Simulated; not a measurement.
HgTe (P3_221), stationary points along a deformation path

Computed with an electronic-structure code, DFT PBEsol, scalar-relativistic, plane waves, PAW. The runs took a 420 eV cutoff, a Γ-centred 12×12×4 mesh and Gaussian smearing (0.03 eV). Spin–orbit coupling is left out, which matters for the heavy elements here. No spin polarisation. Energies are free energies at this smearing, counted from the undisturbed cell; pressure is positive in compression.

The starting cell (relaxed at this level; this form isn't the usual structure):

```
Hg Te
1.0
     4.51118    0.00000    0.00000
    -2.25559    3.90680    0.00000
     0.00000    0.00000   10.16061
Hg Te
3 3
Direct
  0.64415 0.64415 0.00000
  0.35585 0.00000 0.66667
  0.00000 0.35585 0.33333
  0.54116 0.54116 0.50000
  0.45884 0.00000 0.16667
  0.00000 0.45884 0.83333
```

At fixed volume and fractional coordinates, lengths along (0.000, 0.000, 1.000) are scaled against those across it; ρ is that ratio over its starting value. V = 29.846 Å³/atom. Δσ is the stress along the axis less the mean stress across it (compression positive).

```csv
ρ,ΔE (meV/atom),Δσ (GPa),space group
0.850,35.3,3.27,P3_221
0.920,9.9,1.85,P3_221
0.960,2.4,0.95,P3_221
1.000,0.0,-0.02,P3_221
1.050,4.0,-1.32,P3_221
1.100,15.5,-2.71,P3_221
1.200,58.9,-5.24,P3_221
```

Q: How does the stress give the slope of the energy, and where is the energy stationary?

A: Along the path d ln(length) is 2/3 d ln ρ on the axis and −1/3 d ln ρ across it, so dE/d ln ρ = −(2/3) V Δσ: the energy falls with ρ where Δσ is positive. Δσ vanishes or changes sign at ρ = 1.000 (P3_221), a minimum at 0.0 meV/atom. Pairs of stationary points between two samples would go unseen, and could change a minimum read from distant neighbours into a maximum.

Q: Integrate that slope from ρ = 1 to 1.200 by the trapezoid rule.

A: With V/N in Å³ and 1 eV/Å³ = 160.2 GPa the slopes at ρ = 1.000, 1.050, 1.100, 1.200 are 2, 164, 336, 650 meV/atom per unit of ln ρ. The steps add 4.1 + 11.6 + 42.9 = 58.6 meV/atom, against 58.9 from the energies; the trapezoid rule misses the curvature of the slope within each step.

Forces appear on the atoms along this scan, and letting them relax would lower the energy and soften the response. The gap closes along the scan, which can put kinks into the curve.

Cost: 7 runs of about 4.7 core-minutes in all, on Intel Xeon 6975P-C (Granite Rapids) (shared hosts).